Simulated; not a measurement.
# MnRh (Pm-3m) in the unnamed code: convergence with wavefunction cutoff

Aim: find how far wavefunction cutoff must go before the results for MnRh settle, at PBEsol. This setting moves, with any that are tied to it; all else stays.

All numbers are computed with the unnamed code; they aren't measurements. Logs are shortened: lines on timing, memory, paths and dates and some standing lists are left out, and cuts for length are marked.

## Step 1: The crystal as given

Symmetry: Pm-3m, No. 221, cubic system. The conventional cell has a = 3.044 Å, b = 3.044 Å, c = 3.044 Å, α = 90.00°, β = 90.00°, γ = 90.00°. Rh (site symmetry m-3m) has 8 Mn at 2.64 Å as nearest neighbours. Around Mn (site symmetry m-3m) lie 8 Rh at 2.64 Å.

## Step 2: With wavefunction cutoff 400 eV

Input file input.yaml:

```yaml
crystal:
  lattice:
    - [3.044, 0.0, 0.0]
    - [0.0, 3.044, 0.0]
    - [0.0, 0.0, 3.044]
  atoms:
    - { symbol: Rh, position: [0.5, 0.5, 0.5], spin: 0.6 }
    - { symbol: Mn, position: [0.0, 0.0, 0.0], spin: 4.0 }
hamiltonian:
  xc: pbesol
  pseudopotentials: { kind: paw, source: jth, xc_functional: pbe }
magnetization:
  spin_polarized: true
kpoints:
  mp_grid: { grid: [7, 7, 7] }
scf:
  occupations: { method: fermi_dirac, width: 0.1 }
output:
  forces: true
  stress: true
  eigenvalues: true
basis:
  ecutwfc: "400 eV"
```

Potentials or basis: JTH PAW.

On the command line:

```bash
$ dft run input.yaml --threads 2 --pin off --max-ram 5632MiB --backend cpu --events-out ev --progress --plain --runs-dir out
```

The program printed:

```text
Warning: basis.ecutwfc = 400 eV is below the records' recommended 2100 eV, and the density's cutoff is lower with it unless basis.ecutrho_ratio is high enough to keep the records' density cutoff: compare with a run at a higher cutoff
Warning: the checks of this Rh dataset prove no rule for summing its radial tables, as where they were carried onto another mesh than they were made on, and Gregory's rule is taken, under which a leading mesh point left out moves its sums only by what lay on the interval it spanned. That does not make them correct, and they differ from Quantum ESPRESSO's on this file; a re-export a fraction of a mesh step off can move them. hamiltonian.pseudopotentials.radial_quadrature: simpson_from_first_knot sums it by `pw.x`'s rule; on a PAW file no value gives `pw.x`'s numbers. What more to know: hamiltonian.pseudopotentials.radial_quadrature, in the input reference
Warning: the checks of this Mn dataset prove no rule for summing its radial tables, as where they were carried onto another mesh than they were made on, and Gregory's rule is taken, under which a leading mesh point left out moves its sums only by what lay on the interval it spanned. That does not make them correct, and they differ from Quantum ESPRESSO's on this file; a re-export a fraction of a mesh step off can move them. hamiltonian.pseudopotentials.radial_quadrature: simpson_from_first_knot sums it by `pw.x`'s rule; on a PAW file no value gives `pw.x`'s numbers. What more to know: hamiltonian.pseudopotentials.radial_quadrature, in the input reference
Warning: RAYON_NUM_THREADS=2 ignored (pool sized by the plan → 2); use --threads N
Engine: dft, aarch64-unknown-linux-gnu
Pseudopotentials: kind: paw
Pseudopotential: Rh, paw, valence charge 17, recommended cutoff 2100 eV (normal), Rh.paw
Pseudopotential: Mn, paw, valence charge 15, recommended cutoff 1290 eV (normal), Mn.paw
Functional definition: PBEsol
  exchange = pbesol_x
  correlation = pbesol_c
Crystal: 2 atoms, lattice volume = 28.206 Å³
Basis set: ecut = 400 eV, 485 PW (Γ), exchange–correlation on 40×40×40 points (8 copies of the dense FFT grid, shifted against one another)
Bands: 23, of which v1, the nominal top of the filled ones, is band 16 counted from 1 (15 counted from 0)
Symmetry: 48 space group operations
Space group: Pm-3m (ITA 221), of the structure as read, at distance tolerance 3.0e-5 Å
Magnetic group: BNS 221.92 (UNI 1594), of the structure as read, at distance tolerance 3.0e-5 Å
k-points: 20 of 343
Non-local potential: Rh, projectors of the file, l = 0: 2, l = 1: 2, l = 2: 2
Non-local potential: Mn, projectors of the file, l = 0: 2, l = 1: 2, l = 2: 2
PAW form: soft (Blöchl's): semilocal exchange-correlation on the pseudo side does not see the compensation charge
PAW frozen core: Rh, regenerated for the run's functional, and the local potential with it (the file was generated under x = pbe(κ = 0.804, μ = 0.2195149727645171), c = pbe(β = 0.06672455060314922))
PAW frozen core: Mn, regenerated for the run's functional, and the local potential with it (the file was generated under x = pbe(κ = 0.804, μ = 0.2195149727645171), c = pbe(β = 0.06672455060314922))
PAW one-centre angular grid: Rh, 590 points (default); XC on 64 Gauss nodes
PAW one-centre angular grid: Mn, 590 points (default); XC on 64 Gauss nodes
Initial density: superposition of atomic densities (chi_scale 0.1, normalization cell)
Starting moments: Σ|m| = 4.6 μB on 2 of 2 sites
Initial wavefunctions: pseudopotential atomic-orbital guess
Functional: x = pbesol(κ = 0.804, μ = 0.12345679012345678), c = pbesol(β = 0.046)
SCF iter   1: F=—  HF=-10201.446600 eV  |F-HF|=—  |Δ(HF+E_count)|=         —  Δρ=6.80e-2 (↑6.80e-2 ↓5.73e-2)  dr2=4.16e0  dr2_m=8.36e-2  M=3.983 μB ∫|m|=3.989 μB  β_m=0.30  ethr=3.10e-3  ⟨swp⟩=8.3  Hψ=5400  notcnv=0
Mixer restart at iter 1: flushing history
preconditioner: auto → none  [metal: Δε(μ)=0.074 eV  Ē_g=9.022 eV  σ=0.100 eV  W_gap=0.18  n_scr=6 (ndim 8)  ℏωp=28.0 eV  f_vac=0.000  D(μ)=1.75/eV (n_scr^D=18)  sad-step TF]
SCF iter   2: F=—  HF=-10201.352140 eV  |F-HF|=—  |Δ(HF+E_count)|=   9.45e-2  Δρ=4.18e-2 (↑3.20e-2 ↓4.18e-2)  dr2=1.43e0  dr2_m=4.28e-2  M=4.028 μB ∫|m|=4.039 μB  β_m=0.44  ethr=3.10e-3  ⟨swp⟩=2.3  Hψ=2022  notcnv=0  defer=10
SCF iter   3: F=—  HF=-10201.253117 eV  |F-HF|=—  |Δ(HF+E_count)|=   9.90e-2  Δρ=1.73e-2 (↑1.20e-2 ↓1.73e-2)  dr2=1.00e-1  dr2_m=3.33e-2  M=4.066 μB ∫|m|=4.089 μB  β_m=0.58  ethr=3.10e-3  ⟨swp⟩=2.1  Hψ=1562  notcnv=0  defer=10
SCF iter   4: F=—  HF=-10201.211668 eV  |F-HF|=—  |Δ(HF+E_count)|=   4.14e-2  Δρ=1.42e-2 (↑1.42e-2 ↓1.18e-2)  dr2=2.26e-1  dr2_m=6.56e-3  M=4.060 μB ∫|m|=4.094 μB  β_m=0.46  ethr=3.13e-4  ⟨swp⟩=2.2  Hψ=1873  notcnv=0  defer=10
SCF iter   5: F=—  HF=-10201.203055 eV  |F-HF|=—  |Δ(HF+E_count)|=   8.61e-3  Δρ=2.23e-3 (↑2.09e-3 ↓2.23e-3)  dr2=5.65e-4  dr2_m=1.07e-3  M=4.061 μB ∫|m|=4.097 μB  β_m=0.73  ethr=3.13e-4  ⟨swp⟩=2.5  Hψ=1745  notcnv=0  defer=10
SCF iter   6: F=—  HF=-10201.203869 eV  |F-HF|=—  |Δ(HF+E_count)|=   8.15e-4  Δρ=6.67e-4 (↑6.67e-4 ↓4.41e-4)  dr2=5.68e-5  dr2_m=6.79e-5  M=4.059 μB ∫|m|=4.101 μB  β_m=0.85  ethr=1.77e-6  ⟨swp⟩=2.1  Hψ=1519  notcnv=0  defer=10
SCF iter   7: F=—  HF=-10201.203908 eV  |F-HF|=—  |Δ(HF+E_count)|=   3.84e-5  Δρ=2.11e-4 (↑2.11e-4 ↓9.90e-5)  dr2=1.32e-5  dr2_m=4.15e-6  M=4.057 μB ∫|m|=4.101 μB  β_m=0.93  ethr=1.77e-7  ⟨swp⟩=2.0  Hψ=1516  notcnv=0  defer=10
SCF iter   8: F=—  HF=-10201.203909 eV  |F-HF|=—  |Δ(HF+E_count)|=   1.71e-6  Δρ=3.25e-5 (↑3.25e-5 ↓2.86e-5)  dr2=1.63e-7  dr2_m=1.91e-7  M=4.057 μB ∫|m|=4.101 μB  β_m=0.96  ethr=4.13e-8  ⟨swp⟩=2.3  Hψ=1330  notcnv=0  defer=10
SCF iter   9: F=—  HF=-10201.203909 eV  |F-HF|=—  |Δ(HF+E_count)|=   6.74e-8  Δρ=3.30e-6 (↑2.66e-6 ↓3.30e-6)  dr2=1.04e-8  dr2_m=4.13e-10  M=4.057 μB ∫|m|=4.101 μB  β_m=0.98  ethr=5.11e-10  ⟨swp⟩=2.0  Hψ=1555  notcnv=0  defer=10
SCF iter  10: F=-10201.203909 eV  HF=-10201.203909 eV  |F-HF|=4.64e-10  |Δ(HF+E_count)|=   2.31e-9  Δρ=6.39e-7 (↑6.39e-7 ↓5.28e-7)  dr2=4.55e-10  dr2_m=8.04e-12  M=4.057 μB ∫|m|=4.101 μB  ethr=3.26e-11  ⟨swp⟩=4.2  Hψ=3419  notcnv=0
SCF 1 converged in 10 iterations: F = -10201.203909 eV  dr2 = 4.55e-10
SCF converged after 10 iterations
Magnetization: 4.0572 μB (18.0286 up, 13.9714 down)
Absolute magnetization: 4.1009 μB (∫|ρ↑−ρ↓|, with the PAW one-centre terms)
Spin contamination: 0.1195 ħ² per cell (⟨S²⟩ above its minimum at these occupations)
Per-site moments (μB) at R_I (Å): [(0.4778653861675494, 1.0874247982619303), (3.4615251680000663, 1.0874247982619303)]
Free energy (F): -10201.203909 eV
Harris-Foulkes:  -10201.203909 eV  (|F-HF|=4.64e-10)
Internal energy: -10201.141176 eV  (E = F + TS)
E sigma→0 (E₀):  -10201.172542 eV
Entropy (-TS):   -0.062734 eV (-31.367 meV/atom)
Fermi energy:    18.903680 eV
--- Per-component energies (eV) ---
  E_band       = -312.536783
  E_kinetic    = 750.295624
  E_local      = -3439.697831  (includes V_loc(G=0)·N_el)
  E_nonlocal   = 682.280139
  E_hartree    = 1120.310627
  E_xc         = -238.154506
  E_vxc        = -311.567168  (∫ρ·V_xc dr)
  E_paw        = -4659.851069  (= ΣΔE_a)
  E_vpaw       = -234.468926  (= ΣTr[D̂ρ^β])
  E_aug_tail   = 0.000794  (compensation charges beyond the density's cutoff)
  E_ewald      = -4416.770166
  E_core_change = 0.445213  (= ΣΔE_core)
  E_smearing   = -0.062734  (= −TS)
  E_closure    = -0.000000  (closes the sum)
  Σ components = -10201.203909   (vs F -10201.203909, Δ=0.00e0)
--- Forces (eV/Å), atoms counted from 1 ---
  atom   1  Rh     0.00000000    -0.00000000    -0.00000000
  atom   2  Mn    -0.00000000    -0.00000000     0.00000000
  max |Σ_I F_I| component: 1.56e-29 eV/Å
--- Stress (GPa, compression-positive) ---
       -9.598437       0.000000       0.000000
       -0.000000      -9.598437       0.000000
        0.000000       0.000000      -9.598437
  P = ⅓ Tr σ = -9.5984 GPa (-95.984 kbar)
--- Band table (eV; the first three rows and the last of 40) ---
  k-point 0 ↑: bands = ["-61.7151", "-59.4723", "-30.5277", "-30.5277", "-30.5277", "-27.3357", "-27.3357", "-27.3357", "11.0122", "13.7082", "13.7082", "16.3045", "16.3045", "16.3045", "17.8653", "17.8653", "19.2275", "19.2275", "19.2275", "27.4207", "27.4207", "27.4207", "34.6301"]
  k-point 1 ↑: bands = ["-61.7142", "-59.4714", "-30.5358", "-30.5259", "-30.5259", "-27.3581", "-27.3359", "-27.3359", "11.4023", "13.8881", "13.9320", "16.3044", "16.3044", "16.4304", "17.6393", "17.9526", "18.7857", "18.7857", "19.0726", "25.6612", "28.2942", "28.2942", "34.2793"]
  k-point 2 ↑: bands = ["-61.7120", "-59.4693", "-30.5530", "-30.5213", "-30.5213", "-27.4082", "-27.3364", "-27.3364", "12.4655", "14.4027", "14.4343", "16.3595", "16.3595", "16.7855", "17.0188", "17.9000", "17.9000", "18.1902", "18.6527", "22.7185", "30.4403", "30.4403", "33.5822"]
  k-point 19 ↓: bands = ["-59.0570", "-57.9169", "-27.0737", "-27.0415", "-27.0415", "-26.8401", "-26.8401", "-26.8074", "15.1868", "15.3565", "15.3565", "17.8716", "17.8716", "17.9369", "19.5295", "19.5295", "21.4796", "21.4796", "25.7515", "27.4365", "27.4365", "28.0905", "29.5500"]
```

Run time: 0.97 s. Hardware: 2 threads of Arm Neoverse V2, shared host; peak memory 0.26 GiB.

Results:

```
Free energy            : -10201.2039 eV
Pressure               : -9.6 GPa
Band gap on the k mesh : none (metal or under the smearing width)
Net moment             : 4.06 μB per cell
Absolute moment        : 4.10 μB per cell
Site moments           : Rh +0.48; Mn +3.46 μB
```

## Step 3: With wavefunction cutoff 500 eV

Edit input.yaml of step 2 so:

```diff
@@ -22,2 +22,2 @@
 basis:
-  ecutwfc: "400 eV"
+  ecutwfc: "500 eV"
```

Potentials or basis: JTH PAW.

On the command line:

```bash
$ dft run input.yaml --threads 2 --pin off --max-ram 5632MiB --backend cpu --events-out ev --progress --plain --runs-dir out
```

Wall time 1.2 s (2 threads of Arm Neoverse V2, shared host); peak memory 0.28 GiB.

Results:

```yaml
Free_energy: -10201.3515 eV
Pressure: -9.6 GPa
Band_gap_on_the_k_mesh: none (metal or under the smearing width)
Net_moment: 4.06 μB per cell
Absolute_moment: 4.10 μB per cell
Site_moments: Rh +0.48; Mn +3.46 μB
```

## Step 4: With wavefunction cutoff 600 eV

Edit input.yaml of step 3 so:

```diff
@@ -22,2 +22,2 @@
 basis:
-  ecutwfc: "500 eV"
+  ecutwfc: "600 eV"
```

On the command line:

```bash
$ dft run input.yaml --threads 2 --pin off --max-ram 5632MiB --backend cpu --events-out ev --progress --plain --runs-dir out
```

Run time: 1.6 s. Hardware: 2 threads of Arm Neoverse V2, shared host; peak memory 0.29 GiB.

Results:

- Free energy: -10201.4314 eV
- Pressure: -9.7 GPa
- Band gap on the k mesh: none (metal or under the smearing width)
- Net moment: 4.06 μB per cell
- Absolute moment: 4.10 μB per cell
- Site moments: Rh +0.47; Mn +3.47 μB

## Step 5: With wavefunction cutoff 700 eV

Edit input.yaml of step 4 so:

```diff
@@ -22,2 +22,2 @@
 basis:
-  ecutwfc: "600 eV"
+  ecutwfc: "700 eV"
```

On the command line:

```bash
$ dft run input.yaml --threads 2 --pin off --max-ram 5632MiB --backend cpu --events-out ev --progress --plain --runs-dir out
```

Run time: 1.8 s. Hardware: 2 threads of Arm Neoverse V2, shared host; peak memory 0.3 GiB.

Results:

| Property | Result |
| --- | --- |
| Free energy | -10201.4434 eV |
| Pressure | -9.7 GPa |
| Band gap on the k mesh | none (metal or under the smearing width) |
| Net moment | 4.06 μB per cell |
| Absolute moment | 4.10 μB per cell |
| Site moments | Rh +0.47; Mn +3.47 μB |

## Step 6: With wavefunction cutoff 850 eV

Edit input.yaml of step 5 so:

```diff
@@ -22,2 +22,2 @@
 basis:
-  ecutwfc: "700 eV"
+  ecutwfc: "850 eV"
```

Potentials or basis: JTH PAW.

On the command line:

```bash
$ dft run input.yaml --threads 2 --pin off --max-ram 5632MiB --backend cpu --events-out ev --progress --plain --runs-dir out
```

It took 2.2 s on 2 threads of Arm Neoverse V2, shared host; peak memory 0.32 GiB.

It converged, with:

| Property | Result |
| --- | --- |
| Free energy | -10201.4523 eV |
| Pressure | -9.8 GPa |
| Band gap on the k mesh | none (metal or under the smearing width) |
| Net moment | 4.06 μB per cell |
| Absolute moment | 4.10 μB per cell |
| Site moments | Rh +0.47; Mn +3.47 μB |

## Step 7: With wavefunction cutoff 1000 eV

Edit input.yaml of step 6 so:

```diff
@@ -22,2 +22,2 @@
 basis:
-  ecutwfc: "850 eV"
+  ecutwfc: "1000 eV"
```

On the command line:

```bash
$ dft run input.yaml --threads 2 --pin off --max-ram 5632MiB --backend cpu --events-out ev --progress --plain --runs-dir out
```

Run time: 2.5 s. Hardware: 2 threads of Arm Neoverse V2, shared host; peak memory 0.35 GiB.

The run converged. Its results:

```
Free energy            : -10201.4624 eV
Pressure               : -9.7 GPa
Band gap on the k mesh : none (metal or under the smearing width)
Net moment             : 4.06 μB per cell
Absolute moment        : 4.10 μB per cell
Site moments           : Rh +0.47; Mn +3.47 μB
```

## Step 8: With wavefunction cutoff 1200 eV

Edit input.yaml of step 7 so:

```diff
@@ -22,2 +22,2 @@
 basis:
-  ecutwfc: "1000 eV"
+  ecutwfc: "1200 eV"
```

On the command line:

```bash
$ dft run input.yaml --threads 2 --pin off --max-ram 5632MiB --backend cpu --events-out ev --progress --plain --runs-dir out
```

Run time: 3.3 s. Hardware: 2 threads of Arm Neoverse V2, shared host; peak memory 0.39 GiB.

Results (log left out):

| Item | Value |
| --- | --- |
| Free energy | -10201.4649 eV |
| Pressure | -9.7 GPa |
| Band gap on the k mesh | none (metal or under the smearing width) |
| Net moment | 4.06 μB per cell |
| Absolute moment | 4.10 μB per cell |
| Site moments | Rh +0.47; Mn +3.47 μB |

## Step 9: With wavefunction cutoff 1400 eV

Edit input.yaml of step 8 so:

```diff
@@ -22,2 +22,2 @@
 basis:
-  ecutwfc: "1200 eV"
+  ecutwfc: "1400 eV"
```

Potentials or basis: JTH PAW.

On the command line:

```bash
$ dft run input.yaml --threads 2 --pin off --max-ram 5632MiB --backend cpu --events-out ev --progress --plain --runs-dir out
```

Wall time 4.1 s (2 threads of Arm Neoverse V2, shared host); peak memory 0.43 GiB.

It converged, with:

```
Free energy            : -10201.4680 eV
Pressure               : -9.7 GPa
Band gap on the k mesh : none (metal or under the smearing width)
Net moment             : 4.06 μB per cell
Absolute moment        : 4.10 μB per cell
Site moments           : Rh +0.47; Mn +3.47 μB
```

## Step 10: With wavefunction cutoff 1700 eV

Edit input.yaml of step 9 so:

```diff
@@ -22,2 +22,2 @@
 basis:
-  ecutwfc: "1400 eV"
+  ecutwfc: "1700 eV"
```

On the command line:

```bash
$ dft run input.yaml --threads 2 --pin off --max-ram 5632MiB --backend cpu --events-out ev --progress --plain --runs-dir out
```

It took 5.5 s on 2 threads of Arm Neoverse V2, shared host; peak memory 0.52 GiB.

Results (log left out):

| Quantity | Value |
| --- | --- |
| Free energy | -10201.4694 eV |
| Pressure | -9.8 GPa |
| Band gap on the k mesh | none (metal or under the smearing width) |
| Net moment | 4.06 μB per cell |
| Absolute moment | 4.10 μB per cell |
| Site moments | Rh +0.47; Mn +3.47 μB |

## Step 11: The series at a glance

```tsv
wavefunction cutoff	energy less the tightest run, at zero smearing (meV/atom)	pressure (GPa)	SCF cycles	CPU time (s)	peak memory (GiB)
400 eV	132.69	-9.60	10	1.8	0.26
500 eV	58.94	-9.63	9	2.2	0.28
600 eV	19.00	-9.73	9	2.9	0.29
700 eV	12.99	-9.75	10	3.3	0.3
850 eV	8.51	-9.75	10	4.1	0.32
1000 eV	3.48	-9.75	10	4.7	0.35
1200 eV	2.24	-9.75	10	6.4	0.39
1400 eV	0.68	-9.75	10	8	0.43
1700 eV	0.00	-9.75	10	11	0.52
```

Against the tightest run, the energy stays within 1 meV/atom from 1400 eV on; the pressure stays within 0.1 GPa from 600 eV on. The tightest run that finished is the yardstick and may itself not be fully converged.

Caveats: the cutoff lies under the one recommended for these potentials.
